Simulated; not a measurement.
# Structure relaxation of HfBrN

Level of theory: DFT PBE, scalar-relativistic, plane waves, PAW. Cutoff 420 eV, Γ-centred k mesh, Gaussian smearing, no spin polarisation in the final step.

The start is a database structure of HfBrN, space group R-3m (No. 166).

```yaml
crystal:
  lattice:
    - [1.80226, 1.04053, 10.06582]
    - [-1.80226, 1.04053, 10.06582]
    - [0.00000, -2.08106, 10.06582]
  atoms:
    - { symbol: Hf, position: [0.20923, 0.20923, 0.20923] }
    - { symbol: Hf, position: [0.79077, 0.79077, 0.79077] }
    - { symbol: Br, position: [0.39200, 0.39200, 0.39200] }
    - { symbol: Br, position: [0.60800, 0.60800, 0.60800] }
    - { symbol: N, position: [0.13823, 0.13823, 0.13823] }
    - { symbol: N, position: [0.86177, 0.86177, 0.86177] }
```

Steps on the 12×12×12 mesh (6 atoms). 7 of 18 steps are shown, and the free energy counts from the last. Trial steps that were taken back and renewals of the plane-wave basis can be among the rows.

| step | ΔF (meV/atom) | V (Å³/atom) | P (GPa) | largest force component (eV/Å) |
| --- | --- | --- | --- | --- |
| 1 | 7.1 | 18.88 | 3.23 | 0.221 |
| 3 | 2.4 | 19.83 | -0.07 | 0.060 |
| 7 | 0.4 | 19.98 | 0.13 | 0.003 |
| 9 | 0.7 | 20.36 | -0.13 | 0.013 |
| 12 | 0.1 | 20.44 | 0.03 | 0.001 |
| 15 | 0.0 | 20.67 | 0.02 | 0.007 |
| 18 | 0.0 | 20.75 | 0.00 | 0.000 |

A final relaxation ran on a 12×12×12 mesh. The relaxed crystal, R-3m (No. 166):

```cif
data_structure
_symmetry_space_group_name_H-M 'R-3m:H'
_symmetry_Int_Tables_number 166
_cell_length_a 3.6346
_cell_length_b 3.6346
_cell_length_c 32.6454
_cell_angle_alpha 90.000
_cell_angle_beta 90.000
_cell_angle_gamma 120.000
_cell_volume 373.48
loop_
_atom_site_label
_atom_site_type_symbol
_atom_site_symmetry_multiplicity
_atom_site_Wyckoff_symbol
_atom_site_fract_x
_atom_site_fract_y
_atom_site_fract_z
_atom_site_occupancy
Hf1 Hf 6 c 0.33333 0.66667 0.87300 1
Br1 Br 6 c 0.66667 0.33333 0.73263 1
N1 N 6 c 0.33333 0.66667 0.80674 1
```

```
Volume per atom          : 20.7 Å³
Density                  : 7.3 g/cm³
Energy over the elements : -1.644 eV/atom
Gap on the 12×12×12 mesh : 1.97 eV
```

The zero of energy is the elements' standard structures at the same level (N₂ as a molecule); no fitted shifts are applied.

The final run used a 12×12×12 mesh on its 6-atom cell and 0.02 eV smearing. No dispersion correction is applied, so the spacing between layers, chains or molecules is poorly fixed, and with it the volume and density. Spin–orbit coupling is left out.

A structure relaxed within its symmetry needn't be a true minimum.

Cost: 3 runs of about 20 core-minutes in all, on Intel Xeon Processor @ 2.70GHz (shared hosts).